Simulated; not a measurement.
# TiCl2: reference runs

Reference runs on TiCl2: the cell as given.

Program: an electronic-structure code. These are calculated values, not measurements. Logs are shortened: lines on timing, memory, paths and dates and some standing lists are left out, and cuts for length are marked.

### Step 1. The cell of the first run

The cell holds a slab with vacuum, 6 atoms: a = 3.561 Å, b = 3.561 Å, c = 23.812 Å, α = 90.00°, β = 90.00°, γ = 120.00°.

### Step 2. Single point, PBE (the (0 0 1) slab of TiCl2, cut from the database cell, not relaxed)

input.yaml reads:

```yaml
crystal:
  lattice:
    - [3.5610015316, 0.0, 0.0]
    - [-1.7805007658, 3.0839177893, 0.0]
    - [0.0, 0.0, 23.8125]
  atoms:
    - { symbol: Cl, position: [0.6666666667, 0.3333333334, 0.3149606299] }
    - { symbol: Ti, position: [0.0, 0.0, 0.3766404199] }
    - { symbol: Cl, position: [0.3333333333, 0.6666666666, 0.43832021] }
    - { symbol: Cl, position: [0.6666666667, 0.3333333334, 0.56167979] }
    - { symbol: Ti, position: [0.0, 0.0, 0.6233595801] }
    - { symbol: Cl, position: [0.3333333333, 0.6666666666, 0.6850393701] }
hamiltonian:
  xc: pbe
  pseudopotentials: { kind: paw }
kpoints:
  mp_grid: { grid: [9, 9, 1] }
scf:
  occupations: { method: fermi_dirac, width: 0.05 }
output:
  forces: true
  eigenvalues: true
efield:
  axis: 3
  dipole_correction: true
  ramp_width: 0.04
```

Potentials or basis: built-in PAW.

Launch:

```sh
$ dft run input.yaml --threads 4 --pin off --max-ram 11264MiB --backend cpu --events-out ev --progress --plain --runs-dir out
```

The log of the run:

```text
Warning: RAYON_NUM_THREADS=4 ignored (pool sized by the plan → 4); use --threads N
Engine: dft, aarch64-unknown-linux-gnu
Pseudopotentials: kind: paw
Pseudopotential: Cl, paw, valence charge 7, recommended cutoff 420 eV (normal), Cl.paw
Pseudopotential: Ti, paw, valence charge 12, recommended cutoff 420 eV (normal), Ti.paw
Functional definition: PBE
  parameter kappa = 0.804
  parameter beta = 0.06672455060314922
  exchange = pbe_x(kappa = kappa, mu = beta*pi^2/3)
  correlation = pbe_c(beta = beta)
Crystal: 6 atoms, lattice volume = 261.505 Å³
Basis set: ecut = 420 eV, 5077 PW (Γ), exchange–correlation on 48×48×320 points (8 copies of the dense FFT grid, shifted against one another)
Bands: 32, of which v1, the nominal top of the filled ones, is band 26 counted from 1 (25 counted from 0)
Symmetry: 6 space group operations
k-points: 12 of 81 (time reversal used)
Non-local potential: Cl, projectors of the file, l = 0: 2, l = 1: 2, l = 2: 2
Non-local potential: Ti, projectors of the file, l = 0: 3, l = 1: 2, l = 2: 3, l = 3: 1
PAW form: soft (Blöchl's): semilocal exchange-correlation on the pseudo side does not see the compensation charge
PAW one-centre angular grid: Cl, 110 points (default); XC on 64 Gauss nodes
PAW one-centre angular grid: Ti, 590 points (default); XC on 64 Gauss nodes
Initial density: superposition of atomic densities (neutral atoms: chi_scale 0, normalization atom), corrected by the library's trained network
Initial wavefunctions: pseudopotential atomic-orbital guess
Functional: x = pbe(κ = 0.804, μ = 0.2195149727645171), c = pbe(β = 0.06672455060314922)
SCF iter   1: F=—  HF=-9325.460611 eV  |F-HF|=—  |Δ(HF+E_count)|=         —  Δρ=2.83e-3  dr2=3.09e-2  ethr=1.77e-3  p=-0.000 e·Å  D=-3.72e-14 V/Å  ΔV_dip=0.00 eV  dr2_dipole=9.12e-8  V_vac-E_F(+/−)=4.49/4.49 eV  ⟨swp⟩=6.5  Hψ=1751  notcnv=0
efield: sawtooth ramp at fractional position 0.9800 (placed from the atoms, in the widest stretch of the axis that holds none; the zero of the levels goes with the place), width 0.0400; the density the first Hamiltonian is built on has a dipole p = -0.000 e·Å; the dipole correction subtracts the counter field D = -3.72e-14 V/Å, which shifts the + side's vacuum level by +0.00 eV against the − side's; the planar-averaged density in the ramp window peaks in size at 3.7e-5 e/Å³
preconditioner: auto → LDOS  [metal: Δε(μ)=0.025 eV  Ē_g=8.500 eV  σ=0.050 eV  W_gap=0.13  n_scr=32 (ndim 8)  ℏωp=13.8 eV  f_vac=0.506  D(μ)=8.15/eV (n_scr^D=70)  β→1.0]
SCF iter   2: F=—  HF=-9325.462845 eV  |F-HF|=—  |Δ(HF+E_count)|=   2.23e-3  Δρ=1.89e-3  dr2=7.26e-3  ethr=5.93e-5  p=-0.000 e·Å  D=-2.56e-5 V/Å  ΔV_dip=0.00 eV  dr2_dipole=1.73e-8  V_vac-E_F(+/−)=3.95/3.95 eV  ⟨swp⟩=2.0  Hψ=718  notcnv=0
SCF iter   3: F=—  HF=-9325.461320 eV  |F-HF|=—  |Δ(HF+E_count)|=   1.52e-3  Δρ=8.02e-4  dr2=2.09e-3  ethr=1.40e-5  p=-0.000 e·Å  D=-1.35e-6 V/Å  ΔV_dip=0.00 eV  dr2_dipole=7.87e-9  V_vac-E_F(+/−)=4.00/4.00 eV  ⟨swp⟩=2.0  Hψ=585  notcnv=0
SCF iter   4: F=—  HF=-9325.460985 eV  |F-HF|=—  |Δ(HF+E_count)|=   3.35e-4  Δρ=3.14e-4  dr2=3.90e-4  ethr=4.02e-6  p=-0.000 e·Å  D=-2.19e-6 V/Å  ΔV_dip=0.00 eV  dr2_dipole=8.36e-10  V_vac-E_F(+/−)=3.97/3.97 eV  ⟨swp⟩=2.3  Hψ=528  notcnv=0
SCF iter   5: F=—  HF=-9325.460937 eV  |F-HF|=—  |Δ(HF+E_count)|=   4.80e-5  Δρ=9.14e-5  dr2=4.27e-5  ethr=7.49e-7  p=-0.000 e·Å  D=-8.11e-7 V/Å  ΔV_dip=0.00 eV  dr2_dipole=1.16e-10  V_vac-E_F(+/−)=3.95/3.95 eV  ⟨swp⟩=2.3  Hψ=563  notcnv=0
SCF iter   6: F=—  HF=-9325.460988 eV  |F-HF|=—  |Δ(HF+E_count)|=   5.11e-5  Δρ=2.64e-5  dr2=2.27e-6  ethr=8.21e-8  p=-0.000 e·Å  D=-1.70e-7 V/Å  ΔV_dip=0.00 eV  dr2_dipole=1.01e-11  V_vac-E_F(+/−)=3.94/3.94 eV  ⟨swp⟩=2.0  Hψ=576  notcnv=0
SCF iter   7: F=—  HF=-9325.460988 eV  |F-HF|=—  |Δ(HF+E_count)|=   4.36e-7  Δρ=8.10e-6  dr2=2.74e-7  ethr=4.37e-9  p=0.000 e·Å  D=1.66e-7 V/Å  ΔV_dip=-0.00 eV  dr2_dipole=1.24e-11  V_vac-E_F(+/−)=3.94/3.94 eV  ⟨swp⟩=2.8  Hψ=828  notcnv=0
SCF iter   8: F=-9325.460988 eV  HF=-9325.460988 eV  |F-HF|=1.04e-8  |Δ(HF+E_count)|=   1.68e-7  Δρ=2.39e-6  dr2=3.13e-8  ethr=1.92e-10  p=0.000 e·Å  D=9.41e-8 V/Å  ΔV_dip=-0.00 eV  dr2_dipole=1.24e-12  V_vac-E_F(+/−)=3.94/3.94 eV  ⟨swp⟩=6.3  Hψ=1613  notcnv=0
SCF 1 converged in 8 iterations: F = -9325.460988 eV  dr2 = 3.13e-8
SCF converged after 8 iterations
Free energy (F): -9325.460988 eV
Harris-Foulkes:  -9325.460988 eV  (|F-HF|=1.04e-8)
Internal energy: -9325.397268 eV  (E = F + TS)
E sigma→0 (E₀):  -9325.429128 eV
Entropy (-TS):   -0.063720 eV (-10.620 meV/atom)
Fermi energy:    1.953035 eV
Dipole field:    D = 0.000001 V/Å  (p = 0.000002 e·Å, saw-weighted, corrected)
Work function:   Φ+ = 3.9408 eV   Φ− = 3.9408 eV
Levels:          The Fermi level and band energies are counted from a zero that moves with the ramp; work functions are not
--- Per-component energies (eV) ---
  E_band       = -816.930628
  E_kinetic    = 1186.615996
  E_local      = -29298.977995  (includes V_loc(G=0)·N_el)
  E_nonlocal   = 134.873618
  E_hartree    = 14110.575597
  E_xc         = -621.424062
  E_vxc        = -729.485856  (∫ρ·V_xc dr)
  E_paw        = -4733.880035  (= ΣΔE_a)
  E_vpaw       = -331.113480  (= ΣTr[D̂ρ^β])
  E_aug_tail   = 0.000589  (compensation charges beyond the density's cutoff)
  E_efield     = 0.000000  (sawtooth field / dipole correction)
  E_vefield    = 0.000000  (∫n·V_field dr)
  E_ewald      = 9896.819024
  E_smearing   = -0.063720  (= −TS)
  E_closure    = 0.000000  (closes the sum)
  Σ components = -9325.460988   (vs F -9325.460988, Δ=0.00e0)
--- Forces (eV/Å), atoms counted from 1 ---
  atom   1  Cl     0.00000000     0.00000000     0.11199598
  atom   2  Ti    -0.00000000    -0.00000000    -0.00307836
  atom   3  Cl    -0.00000000    -0.00000000    -0.26895263
  atom   4  Cl     0.00000000     0.00000000     0.26895223
  atom   5  Ti     0.00000000     0.00000000     0.00307819
  atom   6  Cl    -0.00000000    -0.00000000    -0.11199506
  max |Σ_I F_I| component: 3.53e-7 eV/Å
--- Band table (eV; the first three rows and the last of 12) ---
  k-point 0: bands = ["-55.9258", "-55.9258", "-32.2060", "-32.2059", "-32.1924", "-32.1924", "-32.1924", "-32.1924", "-15.9272", "-15.8190", "-15.3656", "-15.2440", "-5.2934", "-4.8224", "-3.3900", "-3.3900", "-3.3557", "-3.3557", "-3.2704", "-2.5881", "-2.3195", "-2.3195", "-2.2653", "-2.2653", "1.8376", "1.8376", "1.8470", "1.8470", "2.0291", "2.0783", "3.3139", "3.3139"]
  k-point 1: bands = ["-55.9250", "-55.9250", "-32.2039", "-32.2038", "-32.2026", "-32.2026", "-32.1947", "-32.1947", "-15.8537", "-15.7491", "-15.3424", "-15.2279", "-5.1822", "-4.7459", "-3.8257", "-3.6373", "-3.3946", "-3.3511", "-2.9614", "-2.7831", "-2.6884", "-2.4862", "-2.4487", "-2.3823", "1.7750", "1.7849", "1.9817", "1.9892", "2.1159", "2.1824", "3.2189", "3.2326"]
  k-point 2: bands = ["-55.9230", "-55.9230", "-32.2288", "-32.2288", "-32.2005", "-32.2005", "-32.1979", "-32.1979", "-15.6599", "-15.5666", "-15.2819", "-15.1877", "-4.9075", "-4.6210", "-4.3048", "-4.0838", "-3.6463", "-3.4808", "-3.4124", "-3.3492", "-2.8588", "-2.7278", "-2.6441", "-2.6074", "1.5541", "1.5611", "2.2972", "2.3034", "2.3628", "2.4338", "3.1778", "3.3265"]
  k-point 11: bands = ["-55.9181", "-55.9181", "-32.2527", "-32.2527", "-32.2526", "-32.2526", "-32.1843", "-32.1843", "-15.1229", "-15.1229", "-15.1047", "-15.1047", "-4.6997", "-4.6600", "-4.6600", "-4.5438", "-4.4938", "-4.4938", "-3.8326", "-3.6409", "-3.5655", "-3.5655", "-3.3784", "-3.3784", "2.3591", "2.3846", "2.3850", "2.3850", "2.4378", "2.4378", "3.6220", "3.6220"]
```

It took 2.4 s on 4 threads of Arm Neoverse V1, shared host; peak memory 0.54 GiB.

What came out:

| Item | Value |
| --- | --- |
| Free energy | -9325.4610 eV |
| Largest force | 0.269 eV/Å |
| Band gap on the k mesh | none (metal or under the smearing width) |
| Work function of the upper face | 3.94 eV |
| Work function of the lower face | 3.94 eV |
| Dipole across the slab | 0.000 e·Å |

Forces in eV/Å, atoms in the order of the input:
```
Cl   0.000  0.000  0.112
Ti   0.000  0.000 -0.003
Cl   0.000  0.000 -0.269
Cl   0.000  0.000  0.269
Ti   0.000  0.000  0.003
Cl   0.000  0.000 -0.112
```

Caveat: the cell's inner coordinates are idealised or old, which leaves forces on the atoms; semilocal functionals often make such compounds metallic where correlation or magnetic order opens a gap, which also shifts bond lengths.
